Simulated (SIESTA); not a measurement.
Crystal: BaO.

```xyz
4
Lattice="3.8186 0.0000 0.0000 -1.9093 3.3070 0.0000 0.0000 0.0000 6.6542" Properties=species:S:1:pos:R:3 pbc="T T T"
Ba    1.9093    1.1023    4.9906
Ba    0.0000    2.2047    1.6635
O     0.0000    0.0000    0.0000
O     0.0000    0.0000    3.3271
```

The cell comes from a database or a generator and needn't be the stable form of this composition.

Base run:

* Program: SIESTA 5.4.2
* Functional: PBEsol
* Potentials or basis: PseudoDojo 0.4 standard (PBEsol files)
* Basis: DZP (energy shift 0.003 Ry; two zetas on semicore shells; d shell added on Ba)
* Grid cutoff: 800 Ry
* Energy shift: 0.003 Ry
* k mesh: 8 × 8 × 4
* Occupations: fermi-dirac, width 0.05 eV
* Spin: no spin polarisation

Its results: band gap on the k mesh 2.22 eV, indirect (least direct gap 2.34 eV); pressure -3.0 GPa.

The run is repeated on the same cell with these changes: functional from PBEsol to LDA; potentials or basis from PseudoDojo 0.4 standard (PBEsol files) to PseudoDojo 0.4 standard (LDA files). What comes out?

Band gap on the k mesh 2.19 eV, indirect (least direct gap 2.31 eV); pressure -5.4 GPa.

Caveats: this set's barium file shifts pressures by up to 1 GPa against other sets; spin-orbit coupling is left out, which moves the levels of the heavy elements; the basis of atomic orbitals isn't converged, which shifts pressures, moduli and gaps.

Wall-clock times with 4 atoms in the input: LDA band structure, 2.1 min; PBEsol band structure, 2.1 min. They ran on one thread of Intel Xeon Platinum 8259CL (Skylake/Cascade Lake). Launch command of the longer: `siesta BaO.fdf > BaO.out 2>&1`. The times give a sense of scale, and aren't a controlled comparison. The hosts were shared with other jobs.
